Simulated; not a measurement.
The system is InTe.

```xyz
2
Lattice="3.8824 0.0000 0.0000 0.0000 3.8824 0.0000 0.0000 0.0000 3.8824" Properties=species:S:1:pos:R:3 pbc="T T T"
Te    1.9412    1.9412    1.9412
In    0.0000    0.0000    0.0000
```

The cell comes from a database or a generator and needn't be the stable form of this composition.

A run of the program on this cell left the log below. Logs are shortened: lines on timing, memory, paths and dates and some standing lists are left out, and cuts for length are marked.

```text
GPUs: using 1 of 1 available (devices: 1).
Engine: dft, x86_64-unknown-linux-gnu
Pseudopotentials: kind: paw
Pseudopotential: Te, paw, valence charge 16, recommended cutoff 420 eV (normal), Te.paw
Pseudopotential: In, paw, valence charge 13, recommended cutoff 420 eV (normal), In.paw
Functional definition: unnamed
  parameter a_1 = 0.25
  parameter omega_1 = 0.3/angstrom
  exchange = pbe_x + (-a_1)*pbe_x_sr(omega_1) + a_1*exact_x_sr(omega_1)
  correlation = pbe_c
device memory: the entry about to start is reckoned to put 0.5 GiB on a device that reports 51.2 GiB free (of which the cap on the GPU budget leaves the run 18.0 GiB)
GPU FFT provider: cuFFT
GPU libraries: cuBLAS 13.8.2, cuFFT 12.4.0, cuSOLVER 12.3.4
Crystal: 2 atoms, lattice volume = 58.518 Å³
Basis set: ecut = 420 eV, 1189 PW (Γ), exchange–correlation on 54×54×54 points (8 copies of the dense FFT grid, shifted against one another)
Bands: 19, of which v1, the nominal top of the filled ones, is band 15 counted from 1 (14 counted from 0)
Symmetry: 48 space group operations
Space group: Pm-3m (ITA 221), of the structure as read, at distance tolerance 3.9e-5 Å
k-points: 10 of 64
Non-local potential: Te, projectors of the file, l = 0: 2, l = 1: 2, l = 2: 2, l = 3: 2
Non-local potential: In, projectors of the file, l = 0: 2, l = 1: 2, l = 2: 2, l = 3: 2
PAW form: soft (Blöchl's): semilocal exchange-correlation on the pseudo side does not see the compensation charge
PAW frozen core: Te, regenerated for the run's functional, and the local potential with it (the file was generated under x = pbe(κ = 0.804, μ = 0.2195149727645171), c = pbe(β = 0.06672455060314922))
PAW frozen core: In, regenerated for the run's functional, and the local potential with it (the file was generated under x = pbe(κ = 0.804, μ = 0.2195149727645171), c = pbe(β = 0.06672455060314922))
PAW one-centre angular grid: Te, 590 points (default); XC on 64 Gauss nodes
PAW one-centre angular grid: In, 590 points (default); XC on 64 Gauss nodes
Initial density: superposition of atomic densities (neutral atoms: chi_scale 0, normalization atom), corrected by the library's trained network
Initial wavefunctions: pseudopotential atomic-orbital guess
GPU buffer pool allocated for 19683 grid points (all kernels)
GPU transforms: local potential and band sums: pruned to the plane-wave sphere, on 25×25×25
Functional: x = pbe(κ = 0.804, μ = 0.2195149727645171), c = pbe(β = 0.06672455060314922), warm-up for x = pbe(κ = 0.804, μ = 0.2195149727645171) + 0.25 (exact − pbe) at short range (hse, ω = 0.3 Å⁻¹), c = pbe(β = 0.06672455060314922)
[... 199 lines left out ...]
Harris-Foulkes:  -12586.101095 eV  (|F-HF|=1.82e-12)
Internal energy: -12586.086981 eV  (E = F + TS)
E sigma→0 (E₀):  -12586.094038 eV
Entropy (-TS):   -0.014114 eV (-7.057 meV/atom)
Fermi energy:    9.857616 eV
--- Per-component energies (eV) ---
  E_band       = -315.323508
  E_kinetic    = 420.726033
  E_local      = -2180.525203  (includes V_loc(G=0)·N_el)
  E_nonlocal   = 54.833956
  E_hartree    = 1162.834333
  E_xc         = -275.587770
  E_vxc        = -165.851722  (∫ρ·V_xc dr)
  E_exx        = -72.102097  (= α·E_x^exact, valence–valence)
  E_paw        = -8815.830988  (= ΣΔE_a)
  E_vpaw       = -625.970914  (= ΣTr[D̂ρ^β])
  E_aug_tail   = -0.000154  (compensation charges beyond the density's cutoff)
  E_ewald      = -2880.732008
  E_core_change = 0.296916  (= ΣΔE_core)
  E_smearing   = -0.014114  (= −TS)
  E_closure    = -0.000000  (closes the sum)
  Σ components = -12586.101095   (vs F -12586.101095, Δ=1.82e-12)
--- Forces (eV/Å), atoms counted from 1 ---
  atom   1  Te     0.00000000     0.00000000     0.00000000
  atom   2  In    -0.00000000     0.00000000    -0.00000000
  max |Σ_I F_I| component: 2.58e-26 eV/Å
--- Stress (GPa, compression-positive) ---
        0.039266      -0.000000       0.000000
       -0.000000       0.039266       0.000000
        0.000000       0.000000       0.039266
  P = ⅓ Tr σ = 0.0393 GPa (0.393 kbar)
--- Band table (eV; the first three rows and the last of 10) ---
  k-point 0: bands = ["-29.3689", "-29.3689", "-29.3635", "-29.3635", "-29.3635", "-6.4416", "-6.4416", "-6.3511", "-6.3511", "-6.3511", "-3.6433", "6.6088", "8.2350", "8.2350", "8.2350", "14.2660", "14.2660", "17.8931", "17.8931"]
  k-point 1: bands = ["-29.3688", "-29.3653", "-29.3645", "-29.3645", "-29.3634", "-6.4386", "-6.3991", "-6.3709", "-6.3709", "-6.3498", "-3.1635", "4.0740", "8.8148", "8.8148", "9.5306", "14.7614", "14.7782", "15.8849", "15.8849"]
  k-point 2: bands = ["-29.3687", "-29.3656", "-29.3656", "-29.3633", "-29.3617", "-6.4355", "-6.3905", "-6.3905", "-6.3570", "-6.3485", "-2.4841", "2.2524", "9.6501", "9.6501", "11.6459", "11.6788", "14.0663", "14.0663", "15.7757"]
  k-point 9: bands = ["-29.3672", "-29.3672", "-29.3672", "-29.3579", "-29.3579", "-6.4373", "-6.4373", "-6.4373", "-6.2964", "-6.2964", "-0.9203", "6.7286", "6.7286", "6.7286", "7.4878", "9.7650", "9.7650", "9.7650", "25.6728"]
--- Relaxed structure (3 steps of the walk, 3 accepted, 1 SCFs on fresh bases) ---
  F+E_penalty+E_count = -12586.10109522 eV   max|allowed force component| = 3.016e-26 eV/Å   (the final SCF, on the basis selected at the relaxed cell)
  cell:  # Å, volume = 56.9586 Å³
    - [3.847569293768141, -2.5679065925163143e-34, 0.0]
    - [2.5679065925163143e-34, 3.847569293768141, 3.209883240645393e-35]
    - [0.0, 3.209883240645393e-35, 3.847569293768141]
  atoms:
    - { symbol: Te, position: [0.5, 0.5, 0.5] }
    - { symbol: In, position: [-4.5473310081927266e-35, 1.2401811840941249e-35, 4.133937280875211e-36] }
```

Question: Write the input and the command behind it.

Answer: Relaxation of cell and atoms with HSE03, no spin polarisation. The files as run (others can give the same):

input
```
crystal:
  lattice:
    - [3.882356, 0.0, 0.0]
    - [0.0, 3.882356, 0.0]
    - [0.0, 0.0, 3.882356]
  atoms:
    - { symbol: Te, position: [0.5, 0.5, 0.5] }
    - { symbol: In, position: [0.0, 0.0, 0.0] }
hamiltonian:
  xc: { exchange: pbe, correlation: pbe, exx: { coeff: 0.25, omega: 0.3 } }
  pseudopotentials: { kind: paw }
kpoints:
  mp_grid: { grid: [4, 4, 4] }
scf:
  occupations: { method: fermi_dirac, width: 0.05 }
output:
  forces: true
  stress: true
  eigenvalues: true
  write_density: true
  write_potential: true
  elf: true
  volumetric_format: npy
relax:
  f_tol: 0.01
  max_steps: 40
  cell: { stress_tol: 0.05 }
```

Caveat: the k mesh is coarse (spacing up to 0.40 Å⁻¹), so the values aren't converged, least of all with exact exchange; the plane-wave basis is chosen anew once the cell has moved, so the energies of steps on either side of that aren't comparable; the PAW data sets come from PBE, with cores solved anew for the run's functional, which leaves a small shift of forces and pressure.

Run time: the HSE03 cell relaxation behind this (2 atoms in its input) took 55 s of wall time on one NVIDIA H100 GPU, with 2 threads of AMD EPYC 7R13 (Zen 3). The host was shared with other jobs. The program was a development build.
